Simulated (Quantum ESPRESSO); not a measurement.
Crystal: BW.

```xyz
4
Lattice="1.5809 -4.2411 0.0000 1.5809 4.2411 0.0000 0.0000 0.0000 3.0951" Properties=species:S:1:pos:R:3 pbc="T T T"
W     1.5809    3.0145    0.7738
W     1.5809   -3.0145    2.3213
B     1.5809    0.5176    0.7738
B     1.5809   -0.5176    2.3213
```

The cell comes from a database or a generator and needn't be the stable form of this composition.

Base run:

* Program: Quantum ESPRESSO 7.5
* Functional: PBEsol
* Potentials or basis: GBRV 1.5 PBEsol
* Cutoff: 762 eV
* Density cutoff: 6095 eV
* k mesh: 9 × 9 × 9
* Occupations: fermi-dirac, width 0.05 eV
* Spin: no spin polarisation
* Hubbard terms: W d U = 6 eV

Its results: band gap on the k mesh none (metal or under the smearing width); pressure -18.2 GPa; largest force 0.351 eV/Å.

Question: The run is repeated on the same cell with these changes: hubbard terms from W d U = 6 eV to none. What comes out?

Answer: Band gap on the k mesh none (metal or under the smearing width); pressure -3.4 GPa; largest force 0.040 eV/Å.

Caveats: U without spin polarisation on a metal has little footing (some runs); the U is typed as a test and isn't derived for this compound (some runs).

Not every run made on this cell is shown here.

Wall times with 4 atoms in the input: PBEsol single point, 64 s; PBEsol+U single point, 89 s. They ran on 2 MPI ranks of Arm Neoverse V2. Launch command: `OMP_NUM_THREADS=1 mpirun -n 2 pw.x -nk 2 -in pw.in > pw.out`. Each time covers all that its run computed. The hosts were shared, so the times are rough.
